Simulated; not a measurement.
**TlCl with Te replacing Cl — gradients around a point defect**

Defect: Te replacing Cl, cell charge -1, 32 atoms; a supercell of TlCl (CsCl type, Pm-3m) built from a computed structure from the Materials Project (it need not be an observed phase), with the ions relaxed around the defect (PBE).

```cif
data_Tl16TeCl15
_symmetry_space_group_name_H-M 'Fm-3m'
_symmetry_Int_Tables_number 225
_cell_length_a 15.3499
_cell_length_b 15.3499
_cell_length_c 15.3499
_cell_angle_alpha 90.000
_cell_angle_beta 90.000
_cell_angle_gamma 90.000
loop_
_atom_site_label
_atom_site_type_symbol
_atom_site_symmetry_multiplicity
_atom_site_Wyckoff_symbol
_atom_site_fract_x
_atom_site_fract_y
_atom_site_fract_z
Tl1 Tl 32 f 0.3751 0.8751 0.8751
Tl6 Tl 32 f 0.6263 0.1263 0.3737
Te Te 4 b 0.5000 0.0000 0.0000
Cl18 Cl 24 d 0.5000 0.2500 0.2500
Cl21 Cl 8 c 0.7500 0.2500 0.2500
Cl24 Cl 24 e 0.7560 0.5000 0.5000
Cl28 Cl 4 a 0.0000 0.5000 0.5000
```

One atom of each set is listed; the run and its k-mesh use a cell of 32 atoms with edges of 10.85, 10.85, 10.85 Å.

All values are calculated (DFT, PBE, plane waves and PAW, scalar-relativistic, 420 eV cutoff, Γ-centred 2×2×2 k-points, Fermi–Dirac smearing 0.01 eV, cell charge -1), not measured.

C_Q = eQV_zz/h, which is 24.18 MHz for Q = 1 b and V_zz = 10²¹ V/m²; η = (V_xx − V_yy)/V_zz.

Moments used: Q(35Cl) = -81.12 mb. A dash for C_Q marks nuclei without such a moment.

(1) List the sites by distance from the defect with their parameters.

Results:

(1) The run is not spin-polarised.

```tsv
site	atoms alike	distance (Å)	V_zz (10²¹ V/m²)	η	C_Q (MHz)
Te	1	0.00	0.00	–	–
Tl1	8	3.32	-18.61	0.00	–
Cl24	6	3.93	-0.83	0.00	1.63
Cl18	6	5.43	-0.24	0.71	0.480
Tl6	8	6.36	-0.71	0.00	–
Cl21	2	6.65	0.00	–	0
Cl28	1	7.67	0.00	–	0
```

In the pure host every site is cubic and has no gradient, so all of these come from the defect and its images.

The impurity has 8 Tl at 3.32 Å.

The defect repeats with the cell of 32 atoms, so it feels its images. Cl18, Tl6, Cl21 and Cl28 lie about as near to a second image as to the first, so V_zz and η there (zeros too) aren't those beside a lone defect. The relaxation keeps the site symmetry m-3m of the start, so the impurity can't leave its site; a start off the site could end lower. A uniform background compensates the cell's charge. Spin–orbit coupling is left out, which by the program's warning shifts gradients at and beside heavy atoms such as Tl by some per cent, and by up to a factor of two.

The run behind this (32 atoms in its input) took 1.9 min on one thread of Arm Neoverse V1. The command was `dft run input.yaml --threads 1 --pin off --max-ram 3072MiB --backend cpu --events-out ev --progress --plain --runs-dir out`. The machine was shared, and the program was a development build.
